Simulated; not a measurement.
A series in volume per atom on NbH₂

All results are calculated. Density functional energy, stress (positive in compression), forces and moments (in spheres) of a cell at fixed atoms, energy at zero smearing over the elements' standard crystals or gases in the same functional; plane waves with PAW datasets, Gamma-centred k mesh.

Cell of the first row (space group Fm-3m, No. 225):
```
NbH2
1.0
      0.0000     2.2173     2.2173
      2.2173     0.0000     2.2173
      2.2173     2.2173     0.0000
Nb H
1 2
Direct
  0.00000 0.00000 0.00000
  0.25000 0.25000 0.25000
  0.75000 0.75000 0.75000
```

Settings of every row: functional PBE; dispersion none; spin none; wave cutoff 520 eV; k mesh 16x16x16; occupations gaussian; smearing width 0.15 eV.

```
row  volume per atom (Å³)  pressure (GPa)
  1                 7.267           17.69
  2                 7.393           13.56
  3                 7.519               ?
  4                 7.898            0.03
  5                 8.404           -9.73
```

Question: what pressure should row 3 give?

Worked fit of pressure. Take u = (V_r/V)^(2/3) − 1 with V_r = 7.6455 Å³ an atom, which is twice the finite (Eulerian) strain; such expansions in the strain, on which the Birch-Murnaghan equation of state is built, carry the rest volume and the bulk modulus. The shown rows have u = 0.03443, 0.02264, -0.02143, -0.06111. Least squares give pressure = 6.255 + 306.53 × u + 735.9 × u² GPa; a straight line predicts inner rows, each left out in turn, worse (root mean square 1 against 0.036 GPa). The rows lie off it by 0.01, -0.01, 0.01, 0.00. The pressure vanishes at u = -0.0215, or V = 7.899 Å³ an atom, and there the bulk modulus at fixed shape and fractions is B = −V dP/dV = (2/3)(1 + u) dP/du = 179 GPa. The withheld row has u = 0.01118, so the fit gives 6.255 + 306.53 × (0.01118) + 735.9 × (0.01118)² = 9.77 GPa.

The calculation gave 9.76 GPa. The fit lies 0.01 GPa (0.036 % of the column's range) above it, one unit of the last digit.

Cost: 5 timed runs behind this (PBE single point; inputs of 3 atoms) took 1.2 to 1.4 s of wall time each (median 1.3 s), on one thread of Intel Xeon 6975P-C (Granite Rapids). Launch command: `dft run input.yaml --threads 1 --pin off --max-ram 2048MiB --backend cpu --events-out ev --progress --plain --runs-dir out`. The hosts were shared with other jobs. The program was a development build.
